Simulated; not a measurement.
Input and command of a calculation (plane waves; scalar-relativistic PAW potentials unless the input names others):

```yaml
crystal:
  lattice:
    - [3.4181704921, 0.0, 0.0]
    - [-1.709085246, 2.9602224806, 0.0]
    - [0.0, 0.0, 11.1481945004]
  atoms:
    - { symbol: In, position: [0.0, 0.0, 0.7492675516] }
    - { symbol: In, position: [0.3333333333, 0.6666666667, 0.0088886575] }
    - { symbol: In, position: [0.3333333333, 0.6666666667, 0.4894067432] }
    - { symbol: Ga, position: [0.0, 0.0, 0.24693739] }
    - { symbol: "N", position: [0.0, 0.0, 0.0755891908] }
    - { symbol: "N", position: [0.0, 0.0, 0.5577337548] }
    - { symbol: "N", position: [0.3333333333, 0.6666666667, 0.2956413061] }
    - { symbol: "N", position: [0.3333333333, 0.6666666667, 0.817333406] }
basis:
  ecutwfc: 30
kpoints:
  mp_grid: { grid: [12, 12, 4] }
hamiltonian:
  xc: r2scan
scf:
  occupations: { method: gaussian, width: 0.01 }
  max_iter: 100
output:
  forces: true
  eigenvalues: true
  stress: true
```

```bash
dft run input.yaml --threads 2 --pin off --max-ram 5120MiB --backend cpu --events-out ev --progress --plain --runs-dir out
```

Question: Will this input run?

Answer: The program refuses it, because of a cutoff far too low (basis.ecutwfc: 500 → 30). With the sound run's settings it is accepted.

Abridged log:
```
Error: inconsistent input (basis.ecutwfc, kpoints): the smallest per-k basis holds n_pw = 32 plane waves (k-point 23, counted from 0 among those solved) but the deck needs at least 37 band(s) per channel, and no run solves more bands than the smallest per-k basis has plane waves; raise basis.ecutwfc until the smallest per-k basis, which caps the automatic band count, holds at least 37 plane waves
```